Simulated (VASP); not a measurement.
## VASP 6.6.1 run: BeS

INCAR

```
IBRION = -1
LREAL = .FALSE.
LASPH = .TRUE.
METAGGA = MS2
ENCUT = 520
NELM = 120
NSW = 0
EDIFF = 1E-5
ISMEAR = -1
LCHARG = .FALSE.
SIGMA = 0.02
NBANDS = 11
PREC = Single
ISIF = 2
LWAVE = .FALSE.
```

KPOINTS

```
KPOINTS created by Atomic Simulation Environment
0
Gamma
10 10 10
0 0 0
```

POSCAR

```
Be S
 1.0000000000000000
     0.0422352201000000    2.4343066359000001    2.4343066359000001
     2.4343066359000001    0.0422352201000000    2.4343066359000001
     2.4765418559999999    2.4765418559999999    0.0000000000000000
 Be  S
   1   1
Cartesian
 -0.0000000000000000 -0.0000000000000000  0.0082399683130899
  1.2382709279999999  1.2382709279999999  1.2089133496369102
```

The recommended PBE PAW datasets give the neutral cell 8 valence electrons.

Command

```
mpirun -np 1 vasp_std
```

**Question.** Predict the outcome of this run.

**Answer.** It converged. Results: gap between bands v and c on the k mesh 3.49 eV; least direct gap on the k mesh 5.99 eV; pressure -1.4 GPa. Band v is the last that the valence electrons fill when counted band by band, and c is the next.

OSZICAR

```
N       E                     dE             d eps       ncg     rms          rms(c)
DAV:   1     0.352060462373E+01    0.35206E+01   -0.35953E+03  3762   0.583E+02
DAV:   2    -0.223710792964E+02   -0.25892E+02   -0.24842E+02  4943   0.108E+02
DAV:   3    -0.233544347887E+02   -0.98336E+00   -0.98167E+00  4832   0.210E+01
DAV:   4    -0.233588110024E+02   -0.43762E-02   -0.43754E-02  4713   0.167E+00
DAV:   5    -0.233588368224E+02   -0.25820E-04   -0.25819E-04  4869   0.119E-01    0.889E+00
DAV:   6    -0.160463975345E+02    0.73124E+01   -0.14932E+00  3768   0.116E+01    0.383E+00
DAV:   7    -0.160910211259E+02   -0.44624E-01   -0.20741E-01  4449   0.303E+00    0.155E+00
DAV:   8    -0.161086563359E+02   -0.17635E-01   -0.35529E-02  4516   0.155E+00    0.780E-01
DAV:   9    -0.161095133381E+02   -0.85700E-03   -0.37930E-03  5169   0.428E-01    0.191E-01
DAV:  10    -0.161094858616E+02    0.27476E-04   -0.30982E-03  4486   0.297E-01    0.154E-01
DAV:  11    -0.161095510983E+02   -0.65237E-04   -0.27358E-04  4366   0.107E-01    0.533E-02
DAV:  12    -0.161095560993E+02   -0.50010E-05   -0.13996E-05  4669   0.295E-02
   1 F= -.16109556E+02 E0= -.16109556E+02  d E =-.130083E-10
```

On sound settings PBE gives a gap of 2.97 eV on its mesh and a pressure of 0.5 GPa for the intended cell.

Time and hardware: the VASP run behind this (2 atoms in its input) took 3 min on one MPI rank of Intel Xeon Platinum 8488C. The host was shared, so the time is rough.
